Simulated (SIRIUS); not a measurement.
Set up this calculation in SIRIUS 7.10.0, as the native input.

* Task: single point
* Functional: PBE
* Potentials or basis: PseudoDojo 0.4.1 PBE standard (scalar relativistic)
* Cutoff: 915 eV
* Density cutoff: 3659 eV
* k mesh: 7 × 7 × 3
* Occupations: fermi-dirac, width 0.05 eV
* Spin: no spin polarisation
* Libxc names: ["XC_GGA_X_PBE", "XC_GGA_C_PBE"]
* Energy tol: 1e-08 Ha
* Density tol: 1e-06
* Mixer: anderson
* Mixing beta: 0.7
* Max scf: 100
* Radial cutoff for the potentials' integrals: 6.5 bohr

Slab: BiS, a slab with vacuum.

```
Bi S
1.0
     2.84711   -2.80452    0.00000
     2.84711    2.80452    0.00000
    -1.65829    0.00000   10.92523
Bi S
2 2
Direct
  0.81083 0.81083 0.65729
  0.18918 0.18918 0.34271
  0.26639 0.26639 0.61440
  0.73361 0.73361 0.38560
```

These files were run (other wordings do the same):

sirius.json

```json
{
  "control": {
    "processing_unit": "cpu",
    "verbosity": 2,
    "num_bands_to_print": 31,
    "print_forces": true,
    "print_stress": true
  },
  "parameters": {
    "electronic_structure_method": "pseudopotential",
    "xc_functionals": ["XC_GGA_X_PBE", "XC_GGA_C_PBE"],
    "gk_cutoff": 8.2,
    "pw_cutoff": 16.4,
    "ngridk": [7, 7, 3],
    "shiftk": [0, 0, 0],
    "smearing": "fermi_dirac",
    "smearing_width": 0.0018374661,
    "num_bands": 31,
    "num_mag_dims": 0,
    "num_dft_iter": 100,
    "energy_tol": 1e-08,
    "density_tol": 1e-06
  },
  "iterative_solver": {
    "type": "davidson",
    "min_tolerance": 1e-09,
    "tolerance_scale": [0.1, 0.25]
  },
  "mixer": {
    "type": "anderson",
    "beta": 0.7,
    "max_history": 8
  },
  "settings": {
    "tol_ne": 1e-10,
    "pseudo_grid_cutoff": 6.5
  },
  "unit_cell": {
    "lattice_vectors": [
      [5.380254367231, -5.299767152131, 0.0],
      [5.380254367231, 5.299767152131, 0.0],
      [-3.133708266027, 0.0, 20.645692548545]
    ],
    "atom_coordinate_units": "lattice",
    "atom_types": ["Bi", "S"],
    "atom_files": {
      "S": "S.json",
      "Bi": "Bi.json"
    },
    "atoms": {
      "Bi": [
        [0.810825, 0.810825, 0.657291],
        [0.189175, 0.189175, 0.342709]
      ],
      "S": [
        [0.266391, 0.266391, 0.614405],
        [0.733609, 0.733609, 0.385595]
      ]
    }
  }
}
```

Potentials or basis: PseudoDojo 0.4.1 PBE standard (scalar relativistic).

Command:

```sh
$ upf_to_json S.upf
$ upf_to_json Bi.upf
$ OMP_NUM_THREADS=1 sirius.scf --input=sirius.json --output=out.json --task=0
```

Results of the run:

The largest force is 0.092 eV/Å and the band gap on the k mesh is none (metal or under the smearing width).

Caveat: spin-orbit coupling is left out, which moves the levels of the heavy elements.

It took 9 min on 1 thread of Arm Neoverse V1 (shared host), peak memory 1.5 GiB.
